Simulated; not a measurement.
CsGeBr3:

```xyz
5
Lattice="3.9693 2.2917 3.3350 -3.9693 2.2917 3.3350 0.0000 -4.5833 3.3350" Properties=species:S:1:pos:R:3 pbc="T T T"
Cs    0.0000    0.0000    0.0130
Br    1.8926   -1.0927    3.4671
Br    0.0000    2.1854    3.4671
Br   -1.8926   -1.0927    3.4671
Ge    0.0000    0.0000    4.7732
```

The cell comes from a database or a generator and needn't be the stable form of this composition.

- Program: an electronic-structure code
- Task: relaxation of cell and atoms
- Functional: PBEsol
- Potentials or basis: built-in PAW
- Cutoff: 420 eV (not typed: the program's choice for these potentials)
- k mesh: 5 × 5 × 5
- Occupations: fermi-dirac, width 0.05 eV
- Spin: no spin polarisation

At the start: volume 36.40 Å³/atom.

Task: Where does the relaxation end?

Result: It ends after 7 steps and the volume is 33.02 Å³/atom (-9.3 %); space group R3m (No. 160, to 0.05 Å).

The path:
```csv
step,energy change (eV),largest force (eV/Å),volume (Å³)
1,0.0000,0.1440,182.01
2,-0.0285,0.1463,176.39
3,-0.0569,0.0449,168.72
4,-0.0609,0.0068,165.93
5,-0.0613,0.0020,165.54
6,-0.0614,0.0027,165.11
7,-0.0600,0.0028,165.11
```

Final structure:
```yaml
crystal:
  lattice:
    - [3.86909, 2.23382, 3.18388]
    - [-3.86909, 2.23382, 3.18388]
    - [0.00000, -4.46764, 3.18388]
  atoms:
    - { symbol: Cs, position: [0.00399, 0.00399, 0.00399] }
    - { symbol: Br, position: [0.50559, 0.01249, 0.50559] }
    - { symbol: Br, position: [0.50559, 0.50559, 0.01249] }
    - { symbol: Br, position: [0.01249, 0.50559, 0.50559] }
    - { symbol: Ge, position: [0.49034, 0.49034, 0.49034] }
```

Caveat: the plane-wave basis is chosen anew once the cell has moved, so the energies of steps on either side of that aren't comparable; the PAW data sets come from PBE, with cores solved anew for the run's functional, which leaves a small shift of forces and pressure.

Time and hardware: a run of the PBEsol cell relaxation behind this (5 atoms in its input) took 14 s (wall time) on 2 threads of AMD EPYC 9R45 (Zen 5), with a peak memory of 0.53 GiB. Command: `dft run input.yaml --threads 2 --pin off --max-ram 5632MiB --backend cpu --events-out ev --progress --plain --runs-dir out`. The host was shared with other jobs. The program was a development build.
